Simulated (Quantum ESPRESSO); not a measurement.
TaS2, 6 atoms in the cell. Symmetry: P6_3/mmc, No. 194, hexagonal system. The conventional cell has a = 3.339 Å, b = 3.339 Å, c = 12.551 Å, α = 90.00°, β = 90.00°, γ = 120.00°. Around Ta (site symmetry -6m2) lie 6 S at 2.47 Å. S (site symmetry 3m) has 3 Ta at 2.47 Å as nearest neighbours. The cell is a database's computed one.

```yaml
Program: Quantum ESPRESSO 7.5
Task: band structure
Functional: r2SCAN
Potentials_or_basis: SG15 PBE 1.2
Cutoff: 1020 eV
Density_cutoff: 4082 eV
k_mesh: 7 × 7 × 2
Occupations: fermi-dirac, width 0.05 eV
Spin: no spin polarisation
Symmetry: off
Mixing_beta: 0.5
Most_SCF_iterations: 120
SCF_threshold: 1e-08 Ry
```

Potentials or basis: SG15 PBE 1.2.

The run is started by

```sh
$ OMP_NUM_THREADS=1 mpirun -n 2 pw.x -nk 2 -in pw.in > pw.out
$ OMP_NUM_THREADS=1 mpirun -n 1 pp.x -in pp_density.in > pp_density.out
$ OMP_NUM_THREADS=1 mpirun -n 1 pp.x -in pp_potential.in > pp_potential.out
$ OMP_NUM_THREADS=1 mpirun -n 1 pp.x -in pp_elf.in > pp_elf.out
$ OMP_NUM_THREADS=1 mpirun -n 2 pw.x -nk 2 -in bands.in > bands.out
```

Hardware: 2 MPI ranks on Arm Neoverse V1 (shared host).

Problem. Estimate the wall time of this run.

Solution. It took 34 min on 2 MPI ranks on Arm Neoverse V1, with other jobs on the host, peak memory 0.68 GiB a rank. Counts: scf iterations 17, k pools 2, bands 51, k points 50, g dense 71753.
